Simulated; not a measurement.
**AgI: equation of state**

One table from this session's results is given with a row withheld; the runs are named, their logs left out.

Method: DFT PBE, scalar-relativistic.

**The system as given**

Symmetry: P4/nmm, No. 129, tetragonal system. The conventional cell has a = 4.580 Å, b = 4.580 Å, c = 6.000 Å, α = 90.00°, β = 90.00°, γ = 90.00°. Ag (site symmetry -4m2) has 4 I at 2.91 Å and 4 Ag at 3.24 Å as nearest neighbours. Around I (site symmetry 4mm) lie 4 Ag at 2.91 Å.

Coordinates:

```xyz
4
Lattice="4.5800 0.0000 0.0000 0.0000 4.5800 0.0000 0.0000 0.0000 6.0000" Properties=species:S:1:pos:R:3 pbc="T T T"
Ag    0.0000    0.0000    0.0000
Ag    2.2900    2.2900    0.0000
I     2.2900    0.0000    1.8000
I     0.0000    2.2900    4.2000
```

Atoms are numbered in the order of the input: Ag1, Ag2, I3, I4.

The first run:

Contents of input.yaml:

```yaml
crystal:
  lattice:
    - [4.5181005202, 0.0, 0.0]
    - [0.0, 4.5181005202, 0.0]
    - [0.0, 0.0, 5.9189089784]
  atoms:
    - { symbol: Ag, position: [0.0, 0.0, 0.0] }
    - { symbol: Ag, position: [0.5, 0.5, 0.0] }
    - { symbol: I, position: [0.5, 0.0, 0.3] }
    - { symbol: I, position: [0.0, 0.5, 0.7] }
kpoints:
  mp_grid: { grid: [5, 5, 4] }
  band_path:
    path:
      - [0.0, 0.0, 0.0]
      - [0.0, 0.5, 0.0]
      - [0.5, 0.5, 0.0]
      - [0.0, 0.0, 0.0]
      - [0.0, 0.0, 0.5]
      - [0.0, 0.5, 0.5]
      - [0.5, 0.5, 0.5]
      - [0.0, 0.0, 0.5]
      - [0.0, 0.5, 0.0]
    npoints: 5
scf:
  occupations: { method: fermi_dirac, width: 0.01 }
hamiltonian:
  xc: pbe
  pseudopotentials: { kind: all_electron, lapw: { basis_error: 0.001 } }
output:
  forces: true
  stress: true
  eigenvalues: true
```

Command:

```sh
> dft run input.yaml --threads 1 --pin off --max-ram 4096MiB --backend cpu --events-out ev --progress --plain --runs-dir out
```

Steps of the session up to this table: Volume × 0.96, LAPW; Volume × 0.96, PAW; Volume × 0.96, crystal datasets; Volume × 0.99, LAPW; Volume × 0.99, PAW; Volume × 0.99, crystal datasets; Volume × 1.02, LAPW; Volume × 1.02, PAW; Volume × 1.02, crystal datasets; Volume × 1.06, LAPW; Volume × 1.06, PAW; Volume × 1.06, crystal datasets.

One table of the session follows, with a row left open; its other results are not shown here.

It belongs to the step «Fits». 

```
          method  volume (Å³/atom)  gap on the k mesh (eV)  largest force (eV/Å)
            LAPW            30.206                    1.29                 0.096
            LAPW            31.150                    1.30                 0.112
            LAPW            32.094                    1.31                 0.293
            LAPW            33.352                    1.33                 0.497
             PAW            30.206                       ?                     ?
             PAW            31.150                    1.30                 0.113
             PAW            32.094                    1.31                 0.293
             PAW            33.352                    1.32                 0.498
crystal datasets            30.206                    1.29                 0.096
crystal datasets            31.150                    1.30                 0.112
crystal datasets            32.094                    1.31                 0.292
crystal datasets            33.352                    1.33                 0.497
```

**Question.** Estimate the row for PAW, 30.206.

As computed: gap on the k mesh (eV): 1.29; largest force (eV/Å): 0.095.

Caveats from the session: Warnings in the runs' records: gradients without spin orbit, crystal datasets made.

Time and hardware: 12 timed runs behind this (inputs of 4 atoms) took 6.3 to 39 s of wall time each (median 8.2 s), on one thread of Arm Neoverse V2. The hosts were shared, so the times are rough. The program was a development build.
